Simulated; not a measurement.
input.yaml for CaSi

```yaml
crystal:
  lattice:
    - [2.295, -5.3975, 0.0]
    - [2.295, 5.3975, 0.0]
    - [0.0, 0.0, 3.91]
  atoms:
    - { symbol: Ca, position: [0.64, 0.36, 0.25] }
    - { symbol: Ca, position: [0.36, 0.64, 0.75] }
    - { symbol: Si, position: [0.93, 0.07, 0.25] }
    - { symbol: Si, position: [0.07, 0.93, 0.75] }
basis:
  ecutrho_ratio: 4
kpoints:
  mp_grid: { grid: [4, 4, 4] }
hamiltonian:
  xc: pbe
scf:
  occupations: { method: gaussian, width: 0.1 }
output:
  forces: true
  stress: true
  eigenvalues: true
```

Command:

```bash
dft run input.yaml --threads 1 --pin off --max-ram 1331MiB --backend cpu --events-out ev --progress --plain --runs-dir out
```

Output, shortened (HF is the Harris–Foulkes energy, dr2 the density residual in eV):

```text
Pseudopotential: Ca, paw, valence charge 10, recommended cutoff 420 eV (normal)
Pseudopotential: Si, paw, valence charge 4, recommended cutoff 420 eV (normal)
Crystal: 4 atoms, lattice volume = 96.868 Å³
Basis set: ecut = 420 eV, 1893 PW (Γ), exchange–correlation on 80×80×54 points (8 copies of the dense FFT grid, shifted against one another)
Bands: 18, of which v1, the nominal top of the filled ones, is band 14 counted from 1 (13 counted from 0)
Symmetry: 8 space group operations
Space group: Cmcm (ITA 63), of the structure as read, at distance tolerance 4.6e-5 Å
k-points: 21 of 64
Initial density: superposition of atomic densities, corrected by the library's trained network
SCF iter   1: HF=-4907.444987 eV  Δρ=1.91e-3  dr2=8.68e-3
SCF iter   2: HF=-4907.444398 eV  Δρ=1.21e-3  dr2=3.36e-3
SCF iter   3: HF=-4907.443768 eV  Δρ=2.81e-4  dr2=1.49e-4
SCF iter   4: HF=-4907.443763 eV  Δρ=8.87e-5  dr2=1.41e-5
SCF iter   5: HF=-4907.443763 eV  Δρ=2.54e-5  dr2=1.26e-6
SCF iter   6: F=-4907.443763 eV  HF=-4907.443763 eV  Δρ=7.08e-6  dr2=8.00e-8
SCF 1 converged in 6 iterations: F = -4907.443763 eV  dr2 = 8.00e-8
SCF converged after 6 iterations
Free energy (F): -4907.443763 eV
E sigma→0 (E₀):  -4907.438778 eV
Entropy (-TS):   -0.009969 eV (-2.492 meV/atom)
Fermi energy:    7.520343 eV
--- Forces (eV/Å), atoms counted from 1 ---
  atom   1  Ca     0.00000000     0.14184614     0.00000000
  atom   2  Ca     0.00000000    -0.14184614     0.00000000
  atom   3  Si     0.00000000    -0.24742144     0.00000000
  atom   4  Si     0.00000000     0.24742144     0.00000000
--- Stress (GPa, compression-positive) ---
       -1.106229       0.000000       0.000000
        0.000000      -1.800302       0.000000
        0.000000       0.000000      -0.284225
  P = ⅓ Tr σ = -1.0636 GPa (-10.636 kbar)
```

Settings here are deliberately varied, not converged.

Of two timed runs behind this (PBE single point; inputs of 4 atoms), the shorter took 4.4 s of wall time and the longer 4.5 s, on one thread (processor not recorded). The program was a development build.
